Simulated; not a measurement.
## Sensitivity of the gradients in Ca2HN to the input

This input was run with an electronic-structure code:

```yaml
crystal:
  lattice:
    - [0.0, 5.0441211402, 5.0441211402]
    - [5.0441211402, 0.0, 5.0441211402]
    - [5.0441211402, 5.0441211402, 0.0]
  atoms:
    - { symbol: Ca, position: [0.88696276, 0.33911172, 0.88696276] }
    - { symbol: Ca, position: [0.36303724, 0.36303724, 0.91088828] }
    - { symbol: Ca, position: [0.36303724, 0.36303724, 0.36303724] }
    - { symbol: Ca, position: [0.91088828, 0.36303724, 0.36303724] }
    - { symbol: Ca, position: [0.88696276, 0.88696276, 0.88696276] }
    - { symbol: Ca, position: [0.33911172, 0.88696276, 0.88696276] }
    - { symbol: Ca, position: [0.88696276, 0.88696276, 0.33911172] }
    - { symbol: Ca, position: [0.36303724, 0.91088828, 0.36303724] }
    - { symbol: H, position: [0.625, 0.625, 0.625] }
    - { symbol: H, position: [0.125, 0.625, 0.625] }
    - { symbol: H, position: [0.625, 0.625, 0.125] }
    - { symbol: H, position: [0.625, 0.125, 0.625] }
    - { symbol: "N", position: [0.125, 0.125, 0.125] }
    - { symbol: "N", position: [0.625, 0.125, 0.125] }
    - { symbol: "N", position: [0.125, 0.125, 0.625] }
    - { symbol: "N", position: [0.125, 0.625, 0.125] }
kpoints:
  mp_grid: { grid: [5, 5, 5] }
scf:
  occupations: { method: methfessel_paxton, width: 0.025 }
hamiltonian:
  xc: pbe
  pseudopotentials: { kind: paw }
output:
  forces: true
  stress: true
  populations: true
  efg:
    quadrupole_moments_barn: { Ca: -0.0408, H: 0.00285783, "N": 0.02044 }
    contact_densities: true
```

```sh
dft run input.yaml --threads 1 --pin off --max-ram 2560MiB --backend cpu --events-out ev --progress --plain --runs-dir out
```

It converged. Of its output the block on the nuclei alone is shown, without the SCF iterations, energies, forces and stress (one atom of each set):

```
--- PAW observables at the nuclei: V_zz in 10²¹ V/m², potentials from the cell's mean, atoms counted from 1 ---
  atom   1  Ca V_zz =    +2.777685   η = 0.0000   by run symmetry: allowed   C_q = -2.7403 MHz
            electrostatic potential = -2214.501008 V   contact ρ = 41255.521071 e/Å³
  atom   9  H  V_zz =    -0.010398   η = 0.0000   by run symmetry: allowed   C_q = -0.0007 MHz
            electrostatic potential = -42.115289 V   contact ρ = 2.672633 e/Å³
  atom  13  N  V_zz =    -0.974995   η = 0.0000   by run symmetry: allowed   C_q = -0.4819 MHz
            electrostatic potential = -515.029843 V   contact ρ = 1415.659534 e/Å³
```

(1) Can these gradients be trusted, and how do they compare with a run on standard settings?

## Answers

(1) They agree with the standard run. Against the standard input the change is `scf.occupations.method`: fermi_dirac → methfessel_paxton; `scf.occupations.width`: 0.05 → 0.025. A site carries the number of its first atom; V_zz in 10²¹ V/m².

```json
{"site": "Ca", "V_zz standard": "2.78", "η standard": "0.00", "V_zz here": "2.78", "η here": "0.00"}
{"site": "N", "V_zz standard": "-0.98", "η standard": "0.00", "V_zz here": "-0.97", "η here": "0.00"}
```

No V_zz moves by more than 0.01. Sites with |V_zz| of 0.02 or less aren't listed. The gap of 1.7 eV is far wider than the smearing, so the levels stay full or empty whatever the smearing's form; with a small gap this would fail. SCF iterations: 7 and 7.

Two timed runs behind this (inputs of 16 atoms) needed 15 s of wall time each, on one thread of Arm Neoverse V1. The hosts were shared, and the program was a development build.
